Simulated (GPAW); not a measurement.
BaTiO3:

```
Ba Ti O
1.0
     3.99980    0.00000    0.00000
     0.00000    3.99980    0.00000
     0.00000    0.00000    4.01800
Ba Ti O
1 1 3
Direct
  0.00000 0.00000 0.00000
  0.50000 0.50000 0.49000
  0.00000 0.50000 0.51700
  0.50000 0.00000 0.51700
  0.50000 0.50000 0.01900
```

* Program: GPAW 26.7.0
* Task: relaxation of cell and atoms
* Functional: RPBE
* Dispersion: D3(BJ)
* Potentials or basis: the program's PAW data sets (release 1.2.1) made for this functional
* Cutoff: 800 eV
* Basis: pw
* k mesh: 4 × 4 × 4
* Occupations: fermi-dirac, width 0.05 eV
* Spin: no spin polarisation

At the start: pressure -17.8 GPa; volume 12.86 Å³/atom.

Problem. Where does the relaxation end?

Solution. Over 14 steps the energy falls by 74.5 meV/atom and the volume is 11.62 Å³/atom (-9.6 %); space group Pm-3m (No. 221, to 0.05 Å).

The path:
| step | energy change (eV) | largest force (eV/Å) | pressure (GPa) | volume (Å³) |
| --- | --- | --- | --- | --- |
| 1 | 0.0000 | 0.2102 | -17.76 | 64.28 |
| 2 | -0.0819 | 0.0877 | -15.91 | 63.50 |
| 3 | -0.3392 | 0.8928 | 1.99 | 57.93 |
| 4 | -0.3548 | 0.5224 | -0.46 | 58.44 |
| 5 | -0.3634 | 0.2133 | -0.70 | 58.39 |
| 6 | -0.3668 | 0.0955 | -0.10 | 58.17 |
| 7 | -0.3676 | 0.0978 | 0.12 | 58.09 |
| 8 | -0.3691 | 0.1032 | 0.32 | 58.01 |
| 9 | -0.3708 | 0.1096 | 0.34 | 57.99 |
| 10 | -0.3721 | 0.0710 | 0.15 | 58.04 |
| 11 | -0.3724 | 0.0733 | -0.02 | 58.08 |
| 12 | -0.3726 | 0.0528 | -0.10 | 58.10 |
| 13 | -0.3727 | 0.0228 | -0.09 | 58.10 |
| 14 | -0.3727 | 0.0142 | -0.03 | 58.08 |

Final structure:
```
Ba Ti O
1.0
     3.87241    0.00000    0.00000
     0.00000    3.87241    0.00000
     0.00000    0.00000    3.87329
Ba Ti O
1 1 3
Direct
  0.00000 0.00000 0.00871
  0.50000 0.50000 0.50861
  0.00000 0.50000 0.50853
  0.50000 0.00000 0.50853
  0.50000 0.50000 0.00884
```

Caveat: the k mesh is coarse; the real-space grid changes only in steps as the cell moves.

The RPBE+D3(BJ) cell relaxation behind this (5 atoms in its input) took 8.6 min on one thread of Arm Neoverse V1. The host was shared, so the time is rough.
